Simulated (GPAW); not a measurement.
Wanted: an ASE script for a GPAW 26.7.0 run.

```yaml
Task: equation of state
Functional: LDA
Potentials_or_basis: the program's PAW data sets (release 1.2.1) made for this functional
Cutoff: 600 eV
Basis: pw
k_mesh: 4 × 3 × 6
Occupations: fermi-dirac, width 0.05 eV
Spin: no spin polarisation
Maxiter: 150
Eos_scales: "[0.94, 0.96, 0.98, 1.0, 1.02, 1.04, 1.06]"
```

Crystal: As2Ru (Anduoite).

```
Ru As
1.0
     5.42790    0.00000    0.00000
     0.00000    6.18340    0.00000
     0.00000    0.00000    2.96850
Ru As
2 4
Cartesian
  2.7140 3.0917 1.4843
  0.0000 0.0000 0.0000
  1.7912 5.3585 1.4843
  3.6367 0.8249 1.4843
  4.5052 3.9166 0.0000
  0.9227 2.2668 0.0000
```

One way to write it, as run:

run.py

```python
from ase import Atoms
from ase.eos import EquationOfState
from ase.io import Trajectory
from ase.units import GPa
from gpaw import GPAW, PW

atoms = Atoms(['Ru', 'Ru', 'As', 'As', 'As', 'As'],
              cell=[[5.4279, 0.0, 0.0],
                    [0.0, 6.1834, 0.0],
                    [0.0, 0.0, 2.9685]],
              scaled_positions=[[0.5, 0.5, 0.5],
                                [0.0, 0.0, 0.0],
                                [0.33, 0.8666, 0.5],
                                [0.67, 0.1334, 0.5],
                                [0.83, 0.6334, 0.0],
                                [0.17, 0.3666, 0.0]],
              pbc=True)

traj = Trajectory('eos.traj', 'w')
volumes, energies = [], []
for x in [0.94, 0.96, 0.98, 1.0, 1.02, 1.04, 1.06]:
    a = atoms.copy()
    a.set_cell(atoms.cell * x**(1 / 3), scale_atoms=True)
    calc = GPAW(mode=PW(600),
                xc='LDA',
                kpts={'size': (4, 3, 6), 'gamma': True},
                occupations={'name': 'fermi-dirac', 'width': 0.05},
                nbands=46,
                convergence={'density': 1e-05, 'energy': 1e-05},
                maxiter=150,
                txt=f'eos-{x:.2f}.txt')
    a.calc = calc
    energies.append(a.get_potential_energy(force_consistent=True))
    volumes.append(a.get_volume())
    p = -a.get_stress()[:3].mean() / GPa
    calc.write(f'eos-{x:.2f}.gpw')
    traj.write(a)
    print(f'{x:.2f} {volumes[-1]:10.4f} A^3 {energies[-1]:14.6f} eV {p:9.3f} GPa', flush=True)

v0, e0, B = EquationOfState(volumes, energies, eos='birchmurnaghan').fit()
print(f'V0 = {v0:.4f} A^3, E0 = {e0:.6f} eV, B0 = {B / GPa:.2f} GPa')
```

Potentials or basis: the program's PAW data sets (release 1.2.1) made for this functional, pw.

Command:

```bash
$ OMP_NUM_THREADS=1 python run.py
```

It gave:

```
Equilibrium volume                        : 16.26 Å³/atom
Bulk modulus at fixed shape and positions : 183 GPa
Pressure derivative of the bulk modulus   : 4.8
```

Caveat: the cell was scaled at fixed shape and fractional positions, which overstates the stiffness of a crystal with free parameters, most of all of layers and chains.

Wall time 8 min on 1 thread of Arm Neoverse V2 (shared host), peak memory 0.41 GiB.
